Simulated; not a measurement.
**How much do the gradients of ZnO with arsenic replacing O depend on the method?**

Cell: a supercell of ZnO (wurtzite type, P6_3mc) built from a structure deposited in the COD, with the ions relaxed around the defect (PBE).

```xyz
48
Lattice="6.4986 0.0000 0.0000 -4.8740 8.4419 0.0000 0.0000 0.0000 10.4114" Properties=species:S:1:pos:R:3 pbc="T T T"
Zn   -0.1586    2.0015    2.7543
Zn   -0.0087    1.8778    7.6611
Zn   -1.5883    4.7501    2.6360
Zn   -1.6229    4.7013    7.8767
Zn   -3.2750    7.1957    2.7445
Zn   -3.2538    7.4816    7.6479
Zn    3.3918    2.0422    2.7382
Zn    3.2589    1.8940    7.6645
Zn    1.5910    4.5709    2.5842
Zn    1.6255    4.6984    7.8830
Zn    0.0254    7.5584    2.5347
Zn    0.0080    7.4961    7.8997
Zn    1.6226    0.9378   -0.3584
Zn    1.6311    0.9218    5.0385
Zn   -0.0060    3.7102   -0.0102
Zn    0.0026    3.7973    5.2651
Zn   -1.6633    6.6020    0.0127
Zn   -1.5592    6.5622    5.2450
Zn    4.8736    0.9932   -0.0090
Zn    4.8671    0.8736    5.2299
Zn    3.2545    3.7131    0.0097
Zn    3.2532    3.8268    5.2477
Zn    1.6660    6.5863    0.0367
Zn    1.5660    6.5247    5.2219
As    1.6238    0.8747    1.9312
O     1.6295    0.9350    7.0878
O    -0.0680    3.7856    1.9589
O     0.0022    3.7967    7.2205
O    -1.5650    6.5469    1.9759
O    -1.5755    6.5531    7.2048
O     4.8625    0.9887    1.9668
O     4.8696    0.8787    7.1843
O     3.3095    3.8587    1.9845
O     3.2497    3.8129    7.2076
O     1.5607    6.4341    1.9999
O     1.5774    6.5407    7.1878
O    -0.0550    1.9192    4.7335
O    -0.0553    1.9093    9.6188
O    -1.6099    4.7038    4.6076
O    -1.6256    4.7045    9.8302
O    -3.2501    7.4006    4.7337
O    -3.2581    7.4256    9.6119
O     3.3064    1.9382    4.7236
O     3.3018    1.9174    9.6246
O     1.6165    4.6673    4.5728
O     1.6247    4.6835    9.8420
O     0.0085    7.4959    4.5343
O     0.0096    7.5188    9.8604
```

Atoms are numbered from 1 in the order listed; like atoms form one site, named after its first atom.

First run. Method: Kohn–Sham DFT, PBE, plane waves and PAW, scalar-relativistic, 420 eV cutoff, Γ-centred 3×2×2 k-points, Fermi–Dirac smearing 0.01 eV, cell charge -1.

```tsv
site	atom	V_zz (10²¹ V/m²)	η
Zn1	1	0.99	0.63
Zn5	5	-1.35	0.22
Zn7	7	-0.98	0.67
Zn9	9	-2.54	0.58
Zn13	13	1.12	0.25
Zn14	14	3.09	0.18
As	25	-3.02	0.11
O29	29	-3.00	0.68
O31	31	-3.80	0.64
O33	33	-1.81	0.57
O35	35	-2.21	0.81
O38	38	-2.56	0.88
O42	42	-2.70	0.67
O47	47	0.80	0.99
```

Second run. The same atoms and settings, except that the functional is r2SCAN and the cutoff is 500 eV.

(1) Given the first result, estimate the second.

Answers

(1) 

| site | atom | V_zz | η | change of V_zz |
| --- | --- | --- | --- | --- |
| Zn1 | 1 | -0.73 | 0.94 | – |
| Zn5 | 5 | -1.20 | 0.44 | +0.15 |
| Zn7 | 7 | -0.99 | 0.29 | -0.01 |
| Zn9 | 9 | -2.57 | 0.58 | -0.03 |
| Zn13 | 13 | 0.77 | 0.29 | -0.35 |
| Zn14 | 14 | 3.17 | 0.18 | +0.08 |
| As | 25 | -3.09 | 0.06 | -0.07 |
| O29 | 29 | -3.08 | 0.66 | -0.08 |
| O31 | 31 | -3.94 | 0.61 | -0.14 |
| O33 | 33 | -1.84 | 0.56 | -0.03 |
| O35 | 35 | -2.28 | 0.76 | -0.07 |
| O38 | 38 | -2.66 | 0.84 | -0.10 |
| O42 | 42 | -2.79 | 0.65 | -0.09 |
| O47 | 47 | -0.80 | 0.97 | – |

The largest change of V_zz along a kept axis is on Zn13, from 1.12 to 0.77. In per cent, |V_zz| changes by +1 to +3 on Zn, +2 on As, +2 to +4 on O (all sites that start above 2). Where |V_zz| stays above 0.1 and the axes keep their order, η moves most on Zn7, from 0.67 to 0.29. On Zn1, O47 the largest principal value lies along another axis in the second run, so the two V_zz can't be compared directly. The table leaves out 34 of the 48 sites, with |V_zz| up to 2.67; their tensors move by 0.11 at most along any direction. The statements above cover all sites.

The run isn't spin-polarised, and a state with spin may lie lower. The defect repeats with the cell of 48 atoms, so it feels its images: sites between two images don't show the values beside a lone defect, and zeros or small values of η there can come from the images' arrangement. O and Zn carry a gradient in the pure host already, so the values there aren't the defect's effect alone. A uniform background compensates the cell's charge. The defect cell has no gap above 0.1 eV on its mesh, so the values can hang on the smearing and the k-mesh.
For the first run: The cell keeps the host's lattice, where the PBE pressure is 9 GPa (in a charged cell this depends on the convention for the mean potential).
For the second run: With these PAW files V_zz is typically within 2 to 3 % of all-electron values, but misses above 10 % occur on Zn.

Timing: of two timed runs behind this (inputs of 48 atoms), the shorter needed 2.6 min of wall time and the longer 5.7 min, on 4 threads of Arm Neoverse V2 or Intel Xeon Platinum 8259CL (Skylake/Cascade Lake). Launch command: `dft run input.yaml --threads 4 --pin off --max-ram 8192MiB --backend cpu --events-out ev --progress --plain --runs-dir out`. The machines were shared with other jobs. The program was a development build.
